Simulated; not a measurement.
**ZrBrN: the band gap up the ladder of functionals**

The task here is to estimate one member of a computed series from the others.

The runs shown are made with an electronic-structure code. PAW datasets, plane waves. (Simulation; spin polarisation is off.)

### Starting point

The cell was relaxed beforehand with r2SCAN+rVV10.

It is orthorhombic, Pmmn (No. 59); conventional cell a = 3.612 Å, b = 4.103 Å, c = 8.698 Å, 21.49 Å³ an atom. Zr has 4 N at 2.14–2.15 Å and 2 Br at 2.76 Å; Br has 2 Zr at 2.76 Å; N has 4 Zr at 2.14–2.15 Å.

Structure file:

```xyz
6
Lattice="3.6116 0.0000 0.0000 0.0000 4.1034 0.0000 0.0000 0.0000 8.6985" Properties=species:S:1:pos:R:3 pbc="T T T"
Zr    0.0000    2.0517    0.8848
Zr    1.8058    0.0000    7.8137
Br    1.8058    2.0517    2.9703
Br    0.0000    0.0000    5.7282
N     1.8058    2.0517    8.4203
N     0.0000    0.0000    0.2782
```

The first run:

Contents of input.yaml:

```yaml
crystal:
  lattice:
    - [3.6115951828, 0.0, 0.0]
    - [0.0, 4.1034176047, 0.0]
    - [0.0, 0.0, 8.6984965279]
  atoms:
    - { symbol: Zr, position: [0.0, 0.5, 0.1017169102] }
    - { symbol: Zr, position: [0.5, 0.0, 0.8982830898] }
    - { symbol: Br, position: [0.5, 0.5, 0.3414734142] }
    - { symbol: Br, position: [0.0, 0.0, 0.6585265858] }
    - { symbol: "N", position: [0.5, 0.5, 0.9680176688] }
    - { symbol: "N", position: [0.0, 0.0, 0.0319823312] }
kpoints:
  mp_grid: { grid: [8, 6, 4] }
  band_path:
    path:
      - [[0.0, 0.0, 0.0], [0.5, 7.800599496674e-34, 1.192467063708e-33], [0.5, 0.5, 1.574480924816e-19], [-7.446149967126e-50, 0.5, 1.574480924816e-19], [0.0, 0.0, 0.0], [8.605211643555e-52, -4.300806725644e-37, 0.5], [0.5, 7.773676437234e-34, 0.5], [0.5, 0.5, 0.5], [-9.442543107018e-50, 0.5, 0.5], [8.605211643555e-52, -4.300806725644e-37, 0.5]]
      - [[0.5, 7.800599496674e-34, 1.192467063708e-33], [0.5, 7.773676437234e-34, 0.5]]
      - [[-7.446149967126e-50, 0.5, 1.574480924816e-19], [-9.442543107018e-50, 0.5, 0.5]]
      - [[0.5, 0.5, 1.574480924816e-19], [0.5, 0.5, 0.5]]
    npoints: 10
hamiltonian:
  xc: pbe
scf:
  occupations: { method: fermi_dirac, width: 0.02 }
  n_extra_bands: 5
output:
  forces: true
  stress: true
  eigenvalues: true
  write_density: true
  write_potential: true
  elf: true
  volumetric_format: npy
```

Command:

```sh
> dft run input.yaml --threads 2 --pin off --max-ram 20275MiB --backend cpu --events-out ev --progress --plain --runs-dir out
```

Steps of the session up to this table: Band structure with PBE; Single point with r2SCAN; HSE06 at the same geometry; PBE+SOC; PBE0 at the same geometry; Single point with LDA; DDH-PBE0; Hartree-Fock.

One table of the session follows, with a row left open; its other results are not shown here.

```
       level  gap (eV)
         PBE      1.82
      r2SCAN      2.22
       HSE06      2.88
     PBE+SOC      1.82
        PBE0      3.60
         LDA      1.73
    DDH-PBE0      3.03
Hartree-Fock         ?
```

Estimate the missing values for Hartree-Fock.

As computed: gap (eV): 10.15. In the column «gap (eV)» it is the highest.

Meshes: PBE 8×6×4, r2SCAN 8×6×4, HSE06 4×4×2, PBE+SOC 8×6×4, PBE0 4×4×2, LDA 8×6×4, DDH-PBE0 4×4×2, Hartree-Fock 4×4×2

What this shows: LDA gives the least gap, 1.73 eV, and Hartree-Fock the largest, 10.15 eV. Against HSE06, PBE is short by 1.06 eV, at 63 % of it, and r2SCAN 77 %. PBE0 lies 0.72 eV above HSE06, which differs from it by screening the long-range exchange.

Caveats from the session: Warnings in the runs' records: stress scf threshold loose, stress exchange threshold loose.

Run times: 8 timed runs behind this (inputs of 6 atoms) needed 6 to 54 s of wall time each (median 27 s), on 2 threads of AMD EPYC 7R13 (Zen 3), plus one NVIDIA H100 GPU for 5 of the runs. For example: LDA single point, 6 s on 2 threads; PBE band structure, 9.2 s on 2 threads; r2SCAN single point, 12 s on 2 threads; HSE06 single point, 36 s on one NVIDIA H100 GPU, with 2 threads; PBE0 single point, 38 s on one NVIDIA H100 GPU, with 2 threads. The times give a sense of scale, and aren't a controlled comparison. The hosts were shared with other jobs. The program was a development build.
